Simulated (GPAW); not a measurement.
Runs of GPAW 26.7.0 on PtSe2 (Sudovikovite). It takes space group P-3m1 (No. 164, trigonal). The conventional cell has a = 3.724 Å, b = 3.724 Å, c = 5.062 Å, α = 90.00°, β = 90.00°, γ = 120.00°. Around Pt (site symmetry -3m) lie 6 Se at 2.49 Å. Se (site symmetry 3m) has 3 Pt at 2.49 Å as nearest neighbours. 

```tsv
task	level	potentials or basis	spin	cell	k mesh	cutoff (eV)	maxiter	band path	band points	spin axis theta (degrees)	spin axis phi (degrees)	mesh quality	gap on the mesh (eV)	pressure (GPa)	largest force (eV/Å)
band structure	BEEF-vdW	GPAW PAW data sets (gpaw-data 1.2.1), pw	SOC, no magnetisation	as given	6 × 6 × 4	600	150	GMKGALHA,LM,KH	60	54.7	45	not flagged	-	-	0.97
band structure	WC	PAW data sets generated in the run's folder for this functional, pw	SOC, no magnetisation	as given	6 × 6 × 4	600	150	GMKGALHA,LM,KH	100	0	0	not flagged	-	2.8	0.45
band structure	M06-L	GPAW PAW data sets (gpaw-data 1.2.1), pw	SOC, no magnetisation	as given	6 × 6 × 4	600	150	GMKGALHA,LM,KH	100	0	0	not flagged	-	8.6	0.45
band structure	SCAN	GPAW PAW data sets (gpaw-data 1.2.1), pw	SOC, no magnetisation	as given	6 × 6 × 4	600	150	GMKGALHA,LM,KH	60	0	0	not flagged	-	1.7	0.04
relaxation of cell and atoms	WC	PAW data sets generated in the run's folder for this functional, pw	off	relaxed	6 × 6 × 4	600	150	-	-	-	-	not flagged	none	0.1	-
single point	B3LYP	GPAW PAW data sets (gpaw-data 1.2.1), pw	off	as given	3 × 3 × 2	450	60	-	-	-	-	coarse	0.37	-	-
band structure	LDA	the program's PAW data sets (release 1.2.1) made for this functional, pw	SOC, no magnetisation	as given	6 × 6 × 4	600	150	GMKGALHA,LM,KH	100	0	0	not flagged	-	(b)	(a)
```

Alike in all rows: smearing fermi-dirac 0.05 eV.

Problem. Fill in the values left out.

Solution. (a) 0.19; (b) -0.7.

Caveats: some runs use coarse meshes; spin-orbit coupling was added after a scalar SCF, so levels and gaps hold it while energy, forces, pressure and moments don't (some runs); this program's spin-orbit splittings come out too wide for heavy elements (some runs); the PAW data sets were made with another functional, which shifts forces and pressure a little (some runs); the real-space grid changes only in steps as the cell moves (some runs); exact exchange converges slowly with the k mesh, and this mesh is small (some runs); spin-orbit coupling is left out, which moves the levels of the heavy elements (some runs); an odd mesh through Γ misses points on the zone boundary, where band edges often lie (some runs).

A k mesh can miss the band edges, and rows without SOC leave out spin-orbit coupling on Pt, Se.

A gap of «none» marks a metal or a gap under the smearing width.

Wall times with 3 atoms in the input: BEEF-vdW band structure, 61 s; LDA band structure, 90 s; WC band structure, 1.9 min; SCAN band structure, 4 min; M06-L band structure, 7.4 min; WC cell relaxation, 9.7 min; B3LYP single point, 23 min. They ran on one thread of Arm Neoverse V1 or Arm Neoverse V2. This isn't a like-for-like benchmark. The hosts were shared with other jobs.
